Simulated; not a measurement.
# RbMgPO4: gradients and densities at the nuclei

Wanted: quadrupolar parameters for every site of RbMgPO4, with a sense of how robust they are. The cell is a computed entry of the Materials Project. Planned: a single point, then r2SCAN.

Computed with an electronic-structure code (DFT, PBE, plane-wave PAW, default files, scalar-relativistic, as far as a step names no other, unless a step's input says otherwise).

1 further run of the same task is left out (it didn't finish).

**1. The structure to begin with**

It takes space group Pnma (No. 62, orthorhombic). Conventional cell: a = 8.920 Å, b = 5.517 Å, c = 9.927 Å, α = 90.00°, β = 90.00°, γ = 90.00°. Rb (site symmetry m) has 6 O at 3.04 to 3.43 Å as nearest neighbours. Mg (site symmetry m) has 4 O at 1.92 to 1.95 Å as nearest neighbours. Around P (site symmetry m) lie 4 O at 1.54 to 1.56 Å. O (site symmetry m) has 1 P at 1.54 Å and 1 Mg at 1.92 Å as nearest neighbours. Around O (site symmetry 1) lie 1 P at 1.56 Å and 1 Mg at 1.95 Å.

Coordinates:

```
Rb Mg P O
1.0
     8.92023    0.00000    0.00000
     0.00000    5.51673    0.00000
     0.00000    0.00000    9.92710
Rb Mg P O
4 4 4 16
Direct
  0.00105 0.25000 0.31893
  0.50105 0.25000 0.18107
  0.99895 0.75000 0.68107
  0.49895 0.75000 0.81893
  0.32530 0.25000 0.58153
  0.82530 0.25000 0.91847
  0.67470 0.75000 0.41847
  0.17470 0.75000 0.08153
  0.28739 0.75000 0.41490
  0.78739 0.75000 0.08510
  0.71261 0.25000 0.58510
  0.21261 0.25000 0.91490
  0.22353 0.75000 0.27036
  0.72353 0.75000 0.22964
  0.77647 0.25000 0.72964
  0.27647 0.25000 0.77036
  0.45987 0.75000 0.41152
  0.95987 0.75000 0.08848
  0.54013 0.25000 0.58848
  0.04013 0.25000 0.91152
  0.22856 0.97838 0.49032
  0.72856 0.52162 0.00968
  0.77144 0.47838 0.50968
  0.27144 0.02162 0.99032
  0.77144 0.02162 0.50968
  0.27144 0.47838 0.99032
  0.22856 0.52162 0.49032
  0.72856 0.97838 0.00968
```

**2. Gradients at the starting positions**

Input file input.yaml:

```yaml
crystal:
  lattice:
    - [8.920225, 0.0, 0.0]
    - [0.0, 5.516733, 0.0]
    - [0.0, 0.0, 9.9271]
  atoms:
    - { symbol: Rb, position: [0.001054, 0.25, 0.318928] }
    - { symbol: Rb, position: [0.501054, 0.25, 0.181072] }
    - { symbol: Rb, position: [0.998946, 0.75, 0.681072] }
    - { symbol: Rb, position: [0.498946, 0.75, 0.818928] }
    - { symbol: Mg, position: [0.325304, 0.25, 0.581532] }
    - { symbol: Mg, position: [0.825304, 0.25, 0.918468] }
    - { symbol: Mg, position: [0.674696, 0.75, 0.418468] }
    - { symbol: Mg, position: [0.174696, 0.75, 0.081532] }
    - { symbol: P, position: [0.287389, 0.75, 0.4149] }
    - { symbol: P, position: [0.787389, 0.75, 0.0851] }
    - { symbol: P, position: [0.712611, 0.25, 0.5851] }
    - { symbol: P, position: [0.212611, 0.25, 0.9149] }
    - { symbol: O, position: [0.223529, 0.75, 0.270361] }
    - { symbol: O, position: [0.723529, 0.75, 0.229639] }
    - { symbol: O, position: [0.776471, 0.25, 0.729639] }
    - { symbol: O, position: [0.276471, 0.25, 0.770361] }
    - { symbol: O, position: [0.45987, 0.75, 0.411519] }
    - { symbol: O, position: [0.95987, 0.75, 0.088481] }
    - { symbol: O, position: [0.54013, 0.25, 0.588481] }
    - { symbol: O, position: [0.04013, 0.25, 0.911519] }
    - { symbol: O, position: [0.228563, 0.978378, 0.490318] }
    - { symbol: O, position: [0.728563, 0.521622, 0.009682] }
    - { symbol: O, position: [0.771437, 0.478378, 0.509682] }
    - { symbol: O, position: [0.271437, 0.021622, 0.990318] }
    - { symbol: O, position: [0.771437, 0.021622, 0.509682] }
    - { symbol: O, position: [0.271437, 0.478378, 0.990318] }
    - { symbol: O, position: [0.228563, 0.521622, 0.490318] }
    - { symbol: O, position: [0.728563, 0.978378, 0.009682] }
kpoints:
  mp_grid: { grid: [3, 5, 3] }
scf:
  occupations: { method: fermi_dirac, width: 0.02 }
hamiltonian:
  xc: pbe
  pseudopotentials: { kind: paw }
output:
  forces: true
  stress: true
  populations: true
  efg:
    quadrupole_moments_barn: { Rb: 0.1335, Mg: 0.1994, O: -0.02558 }
    contact_densities: true
```

The run is started by

```bash
$ dft run input.yaml --threads 1 --pin off --max-ram 2560MiB --backend cpu --events-out ev --progress --plain --runs-dir out
```

The log of the run:

```text
Warning: RAYON_NUM_THREADS=1 ignored (pool sized by the plan → 1); use --threads N
Rb: output.efg is read without spin–orbit coupling, which moves field gradients at and beside such atoms by some per cent and up to a factor of two; PAW files take it under magnetization.noncollinear and magnetization.spin_orbit
Engine: dft, aarch64-unknown-linux-gnu
Pseudopotentials: kind: paw
Pseudopotential: Rb, paw, valence charge 9, recommended cutoff 420 eV (normal), Rb.paw
Pseudopotential: Mg, paw, valence charge 10, recommended cutoff 420 eV (normal), Mg.paw
Pseudopotential: P, paw, valence charge 5, recommended cutoff 420 eV (normal), P.paw
Pseudopotential: O, paw, valence charge 6, recommended cutoff 420 eV (normal), O.paw
Functional definition: PBE
  parameter kappa = 0.804
  parameter beta = 0.06672455060314922
  exchange = pbe_x(kappa = kappa, mu = beta*pi^2/3)
  correlation = pbe_c(beta = beta)
Crystal: 28 atoms, lattice volume = 488.518 Å³
Basis set: ecut = 420 eV, 9543 PW (Γ), exchange–correlation on 120×80×144 points (8 copies of the dense FFT grid, shifted against one another)
Bands: 124, of which v1, the nominal top of the filled ones, is band 96 counted from 1 (95 counted from 0)
Symmetry: 8 space group operations
Space group: Pnma (ITA 62), of the structure as read, at distance tolerance 7.9e-5 Å
k-points: 12 of 45
Non-local potential: Rb, projectors of the file, l = 0: 3, l = 1: 2, l = 2: 2
Non-local potential: Mg, projectors of the file, l = 0: 3, l = 1: 2, l = 2: 1
Non-local potential: P, projectors of the file, l = 0: 2, l = 1: 2, l = 2: 2
Non-local potential: O, projectors of the file, l = 0: 2, l = 1: 2, l = 2: 1
PAW form: soft (Blöchl's): semilocal exchange-correlation on the pseudo side does not see the compensation charge
PAW one-centre angular grid: Rb, 110 points (default); XC on 64 Gauss nodes
PAW one-centre angular grid: Mg, 110 points (default); XC on 64 Gauss nodes
PAW one-centre angular grid: P, 110 points (default); XC on 64 Gauss nodes
PAW one-centre angular grid: O, 110 points (default); XC on 64 Gauss nodes
Initial density: superposition of atomic densities (neutral atoms: chi_scale 0, normalization atom), corrected by the library's trained network
Initial wavefunctions: pseudopotential atomic-orbital guess
Functional: x = pbe(κ = 0.804, μ = 0.2195149727645171), c = pbe(β = 0.06672455060314922)
SCF iter   1: F=—  HF=-32896.421166 eV  |F-HF|=—  |Δ(HF+E_count)|=         —  Δρ=1.08e-3  dr2=6.67e-3  ethr=1.77e-3  ⟨swp⟩=7.4  Hψ=7218  notcnv=0  defer=140
preconditioner: auto → Resta (q_TF=auto, 2.335 Å⁻¹)  ε∞=2.9  [insulator: Δε(μ)=4.072 eV  Ē_g=14.977 eV  σ=0.020 eV  W_gap=1.00  n_scr=100 (ndim 8)  ℏωp=20.7 eV  f_vac=0.177  D(μ)=0.00/eV (n_scr^D=0)  ε∞_Penn≈2.9]
SCF iter   2: F=—  HF=-32896.421579 eV  |F-HF|=—  |Δ(HF+E_count)|=   4.12e-4  Δρ=5.86e-4  dr2=2.41e-3  ethr=3.47e-6  ⟨swp⟩=3.1  Hψ=3375  notcnv=0  defer=274
SCF iter   3: F=—  HF=-32896.423140 eV  |F-HF|=—  |Δ(HF+E_count)|=   1.56e-3  Δρ=2.87e-4  dr2=5.82e-4  ethr=1.26e-6  ⟨swp⟩=2.2  Hψ=1992  notcnv=0  defer=274
SCF iter   4: F=—  HF=-32896.423241 eV  |F-HF|=—  |Δ(HF+E_count)|=   1.01e-4  Δρ=1.20e-4  dr2=7.54e-5  ethr=3.03e-7  ⟨swp⟩=2.4  Hψ=2169  notcnv=0  defer=274
SCF iter   5: F=—  HF=-32896.422211 eV  |F-HF|=—  |Δ(HF+E_count)|=   1.03e-3  Δρ=6.35e-5  dr2=1.87e-5  ethr=3.93e-8  ⟨swp⟩=2.0  Hψ=2366  notcnv=0  defer=274
SCF iter   6: F=—  HF=-32896.422222 eV  |F-HF|=—  |Δ(HF+E_count)|=   1.08e-5  Δρ=1.13e-5  dr2=6.08e-7  ethr=9.72e-9  ⟨swp⟩=2.0  Hψ=2357  notcnv=0  defer=274
SCF iter   7: F=-32896.422223 eV  HF=-32896.422223 eV  |F-HF|=1.94e-8  |Δ(HF+E_count)|=   6.33e-7  Δρ=4.90e-6  dr2=8.87e-8  ethr=5.21e-11  ⟨swp⟩=19.2  Hψ=10647  notcnv=0
SCF 1 converged in 7 iterations: F = -32896.422223 eV  dr2 = 8.87e-8
SCF converged after 7 iterations
Free energy (F): -32896.422223 eV
Harris-Foulkes:  -32896.422223 eV  (|F-HF|=1.94e-8)
Internal energy: -32896.422223 eV  (E = F + TS)
E sigma→0 (E₀):  -32896.422223 eV
Fermi energy:    4.890340 eV
--- Per-component energies (eV) ---
  E_band       = -2234.642172
  E_kinetic    = 4236.028021
  E_local      = -18623.981763  (includes V_loc(G=0)·N_el)
  E_nonlocal   = 1961.031191
  E_hartree    = 6765.397923
  E_xc         = -2085.947320
  E_vxc        = -2473.738493  (∫ρ·V_xc dr)
  E_paw        = -16452.880107  (= ΣΔE_a)
  E_vpaw       = -864.804636  (= ΣTr[D̂ρ^β])
  E_aug_tail   = 0.039929  (compensation charges beyond the density's cutoff)
  E_ewald      = -8696.110096
  E_smearing   = -0.000000  (= −TS)
  E_closure    = 0.000000  (closes the sum)
  Σ components = -32896.422223   (vs F -32896.422223, Δ=0.00e0)
--- Forces (eV/Å), atoms counted from 1 ---
  atom   1  Rb     0.01772286     0.00000000     0.04856361
  atom   2  Rb     0.01772286     0.00000000    -0.04856361
  atom   3  Rb    -0.01772286     0.00000000    -0.04856361
  atom   4  Rb    -0.01772286     0.00000000     0.04856361
  atom   5  Mg    -0.00388274     0.00000000     0.00355909
  atom   6  Mg    -0.00388274     0.00000000    -0.00355909
  atom   7  Mg     0.00388274     0.00000000    -0.00355909
  atom   8  Mg     0.00388274     0.00000000     0.00355909
  atom   9  P      0.00837124     0.00000000    -0.04143397
  atom  10  P      0.00837124     0.00000000     0.04143397
  atom  11  P     -0.00837124     0.00000000     0.04143397
  atom  12  P     -0.00837124     0.00000000    -0.04143397
  atom  13  O      0.01911268    -0.00000000    -0.02332906
  atom  14  O      0.01911268    -0.00000000     0.02332906
  atom  15  O     -0.01911268    -0.00000000     0.02332906
  atom  16  O     -0.01911268    -0.00000000    -0.02332906
  atom  17  O      0.05761515     0.00000000     0.03255243
  atom  18  O      0.05761515     0.00000000    -0.03255243
  atom  19  O     -0.05761515     0.00000000    -0.03255243
  atom  20  O     -0.05761515     0.00000000     0.03255243
  atom  21  O     -0.08754699     0.08101795     0.09563068
  atom  22  O     -0.08754699    -0.08101795    -0.09563068
  atom  23  O      0.08754699     0.08101795    -0.09563068
  atom  24  O      0.08754699    -0.08101795     0.09563068
  atom  25  O      0.08754699    -0.08101795    -0.09563068
  atom  26  O      0.08754699     0.08101795     0.09563068
  atom  27  O     -0.08754699    -0.08101795     0.09563068
  atom  28  O     -0.08754699     0.08101795    -0.09563068
  max |Σ_I F_I| component: 2.78e-17 eV/Å
--- Stress (GPa, compression-positive) ---
        0.083039       0.000000       0.000000
        0.000000       0.138675       0.000000
        0.000000       0.000000       0.096924
  P = ⅓ Tr σ = 0.1062 GPa (1.062 kbar)
--- PAW observables at the nuclei: V_zz in 10²¹ V/m², potentials from the cell's mean, atoms counted from 1 ---
  atom   1  Rb V_zz =    +1.084247   η = 0.0378   by run symmetry: allowed   C_q = +3.5000 MHz
            electrostatic potential = -5303.358942 V   contact ρ = 361968.419128 e/Å³
  atom   2  Rb V_zz =    +1.084247   η = 0.0378   by run symmetry: allowed   C_q = +3.5000 MHz
            electrostatic potential = -5303.358942 V   contact ρ = 361968.419128 e/Å³
  atom   3  Rb V_zz =    +1.084247   η = 0.0378   by run symmetry: allowed   C_q = +3.5000 MHz
            electrostatic potential = -5303.358942 V   contact ρ = 361968.419128 e/Å³
  atom   4  Rb V_zz =    +1.084247   η = 0.0378   by run symmetry: allowed   C_q = +3.5000 MHz
            electrostatic potential = -5303.358942 V   contact ρ = 361968.419128 e/Å³
  atom   5  Mg V_zz =    -0.917187   η = 0.2624   by run symmetry: allowed   C_q = -4.4222 MHz
            electrostatic potential = -1100.114221 V   contact ρ = 7796.334421 e/Å³
  atom   6  Mg V_zz =    -0.917187   η = 0.2624   by run symmetry: allowed   C_q = -4.4222 MHz
            electrostatic potential = -1100.114221 V   contact ρ = 7796.334421 e/Å³
  atom   7  Mg V_zz =    -0.917187   η = 0.2624   by run symmetry: allowed   C_q = -4.4222 MHz
            electrostatic potential = -1100.114221 V   contact ρ = 7796.334421 e/Å³
  atom   8  Mg V_zz =    -0.917187   η = 0.2624   by run symmetry: allowed   C_q = -4.4222 MHz
            electrostatic potential = -1100.114221 V   contact ρ = 7796.334421 e/Å³
  atom   9  P  V_zz =    -0.202054   η = 0.2018   by run symmetry: allowed
            electrostatic potential = -1487.825027 V   contact ρ = 16007.147514 e/Å³
  atom  10  P  V_zz =    -0.202054   η = 0.2018   by run symmetry: allowed
            electrostatic potential = -1487.825027 V   contact ρ = 16007.147514 e/Å³
  atom  11  P  V_zz =    -0.202054   η = 0.2018   by run symmetry: allowed
            electrostatic potential = -1487.825027 V   contact ρ = 16007.147514 e/Å³
  atom  12  P  V_zz =    -0.202054   η = 0.2018   by run symmetry: allowed
            electrostatic potential = -1487.825027 V   contact ρ = 16007.147514 e/Å³
  atom  13  O  V_zz =    +9.222673   η = 0.0917   by run symmetry: allowed   C_q = -5.7044 MHz
            electrostatic potential = -619.475705 V   contact ρ = 2155.201142 e/Å³
  atom  14  O  V_zz =    +9.222673   η = 0.0917   by run symmetry: allowed   C_q = -5.7044 MHz
            electrostatic potential = -619.475705 V   contact ρ = 2155.201142 e/Å³
  atom  15  O  V_zz =    +9.222673   η = 0.0917   by run symmetry: allowed   C_q = -5.7044 MHz
            electrostatic potential = -619.475705 V   contact ρ = 2155.201142 e/Å³
  atom  16  O  V_zz =    +9.222673   η = 0.0917   by run symmetry: allowed   C_q = -5.7044 MHz
            electrostatic potential = -619.475705 V   contact ρ = 2155.201142 e/Å³
  atom  17  O  V_zz =    +9.244871   η = 0.0601   by run symmetry: allowed   C_q = -5.7182 MHz
            electrostatic potential = -619.507593 V   contact ρ = 2155.231058 e/Å³
  atom  18  O  V_zz =    +9.244871   η = 0.0601   by run symmetry: allowed   C_q = -5.7182 MHz
            electrostatic potential = -619.507593 V   contact ρ = 2155.231058 e/Å³
  atom  19  O  V_zz =    +9.244871   η = 0.0601   by run symmetry: allowed   C_q = -5.7182 MHz
            electrostatic potential = -619.507593 V   contact ρ = 2155.231058 e/Å³
  atom  20  O  V_zz =    +9.244871   η = 0.0601   by run symmetry: allowed   C_q = -5.7182 MHz
            electrostatic potential = -619.507593 V   contact ρ = 2155.231058 e/Å³
  atom  21  O  V_zz =    +8.796222   η = 0.1078   by run symmetry: allowed   C_q = -5.4407 MHz
            electrostatic potential = -619.401894 V   contact ρ = 2155.621789 e/Å³
  atom  22  O  V_zz =    +8.796222   η = 0.1078   by run symmetry: allowed   C_q = -5.4407 MHz
            electrostatic potential = -619.401894 V   contact ρ = 2155.621789 e/Å³
  atom  23  O  V_zz =    +8.796222   η = 0.1078   by run symmetry: allowed   C_q = -5.4407 MHz
            electrostatic potential = -619.401894 V   contact ρ = 2155.621789 e/Å³
  atom  24  O  V_zz =    +8.796222   η = 0.1078   by run symmetry: allowed   C_q = -5.4407 MHz
            electrostatic potential = -619.401894 V   contact ρ = 2155.621789 e/Å³
  atom  25  O  V_zz =    +8.796222   η = 0.1078   by run symmetry: allowed   C_q = -5.4407 MHz
            electrostatic potential = -619.401894 V   contact ρ = 2155.621789 e/Å³
  atom  26  O  V_zz =    +8.796222   η = 0.1078   by run symmetry: allowed   C_q = -5.4407 MHz
            electrostatic potential = -619.401894 V   contact ρ = 2155.621789 e/Å³
  atom  27  O  V_zz =    +8.796222   η = 0.1078   by run symmetry: allowed   C_q = -5.4407 MHz
            electrostatic potential = -619.401894 V   contact ρ = 2155.621789 e/Å³
  atom  28  O  V_zz =    +8.796222   η = 0.1078   by run symmetry: allowed   C_q = -5.4407 MHz
            electrostatic potential = -619.401894 V   contact ρ = 2155.621789 e/Å³
--- Band table (eV; the first three rows and the last of 12) ---
  k-point 0: bands = ["-69.6727", "-69.6727", "-69.6727", "-69.6727", "-36.4498", "-36.4498", "-36.4497", "-36.4496", "-36.4412", "-36.4412", "-36.4411", "-36.4411", "-36.4201", "-36.4201", "-36.4201", "-36.4201", "-22.1215", "-22.1168", "-22.1134", "-22.1093", "-16.9654", "-16.9090", "-16.8989", "-16.8845", "-14.5297", "-14.4925", "-14.4513", "-14.4305", "-14.4261", "-14.3990", "-14.3951", "-14.3886", "-14.3855", "-14.3725", "-14.3641", "-14.3261", "-6.2918", "-6.2827", "-6.2786", "-6.2718", "-6.2185", "-6.2059", "-6.2046", "-6.2025", "-6.1891", "-6.1883", "-6.1871", "-6.1639", "-4.9496", "-4.4643", "-4.3596", "-4.3466", "-2.6171", "-2.5980", "-2.2682", "-2.1354", "-1.9954", "-1.9703", "-1.8309", "-1.7942", "-1.7320", "-1.6988", "-1.6104", "-1.5358", "0.1416", "0.2031", "0.2672", "0.2893", "0.3283", "0.4122", "0.4862", "0.6611", "0.7520", "0.8320", "0.8383", "0.8406", "0.9156", "1.0667", "1.0823", "1.0961", "1.1213", "1.1256", "1.1769", "1.1894", "2.2395", "2.2401", "2.3861", "2.3913", "2.4282", "2.4604", "2.5110", "2.5879", "2.6829", "2.7070", "2.8303", "2.8375", "6.9093", "8.8731", "9.0889", "9.2650", "9.4314", "9.5546", "9.5721", "9.8146", "9.9144", "10.0635", "10.2571", "10.6941", "10.9891", "11.2878", "11.3041", "11.3601", "11.4163", "11.5450", "11.7254", "11.7789", "11.8409", "11.8863", "11.9341", "11.9803", "12.0333", "12.1836", "12.2774", "12.2788"]
[... 3 lines left out ...]
--- Löwdin populations: 28 sites ---
  site symbol       q [e]
     0     Rb      8.1575
     1     Rb      8.1575
     2     Rb      8.1575
     3     Rb      8.1575
     4     Mg      8.3674
     5     Mg      8.3674
     6     Mg      8.3674
     7     Mg      8.3674
     8      P      2.8776
     9      P      2.8776
    10      P      2.8776
    11      P      2.8776
    12      O      7.0155
    13      O      7.0155
    14      O      7.0155
    15      O      7.0155
    16      O      7.0083
    17      O      7.0083
    18      O      7.0083
    19      O      7.0083
    20      O      7.0151
    21      O      7.0151
    22      O      7.0151
    23      O      7.0151
    24      O      7.0151
    25      O      7.0151
    26      O      7.0151
    27      O      7.0151
  spilling = 0.011320 (of n_electrons = 192.000000)
```

It took 87 s on 1 thread of Arm Neoverse V2, shared host; peak memory 1 GiB.

At the end: gap on the mesh 4.07 eV, largest force 0.153 eV/Å, pressure 0.1 GPa.

Like atoms gathered into sites:

| site | atoms | first shell | V_zz (10²¹ V/m²) | η | C_Q (MHz) |
| --- | --- | --- | --- | --- | --- |
| Rb | 1, 2, 3, 4 | 4 O at 3.04–3.06 Å; also 2 O at 3.43 Å | 1.08 | 0.04 | 3.50 (⁸⁷Rb) |
| Mg | 5, 6, 7, 8 | 4 O at 1.92–1.95 Å | -0.92 | 0.26 | -4.42 (²⁵Mg) |
| P | 9, 10, 11, 12 | 4 O at 1.54–1.56 Å | -0.20 | 0.20 | – |
| O13 | 13, 14, 15, 16 | 1 P at 1.54 Å, 1 Mg at 1.92 Å, angle 171° | 9.22 | 0.09 | -5.70 (¹⁷O) |
| O17 | 17, 18, 19, 20 | 1 P at 1.54 Å, 1 Mg at 1.92 Å, angle 177° | 9.24 | 0.06 | -5.72 (¹⁷O) |
| O21 | 21, 22, 23, 24, … | 1 P at 1.56 Å, 1 Mg at 1.95 Å, angle 134°; also 2 Rb at 3.04–3.06 Å | 8.80 | 0.11 | -5.44 (¹⁷O) |

V_zz is the principal component of the electric field gradient with the largest magnitude, η = (V_xx − V_yy)/V_zz and C_Q = eQV_zz/h. Quadrupole moments are those of Pyykkö's year-2017 table. A dash under C_Q marks elements without a common quadrupolar isotope.

Direction of the V_zz axis (Cartesian unit vector):

```tsv
site	atom	x	y	z
Rb	1	-0.02	0.00	1.00
Mg	5	0.69	0.00	0.73
P	9	0.36	0.00	0.93
O13	13	0.35	0.00	0.94
O17	17	1.00	0.00	-0.01
O21	21	-0.29	0.82	0.50
```

(Part 1 of 2 ends here.)
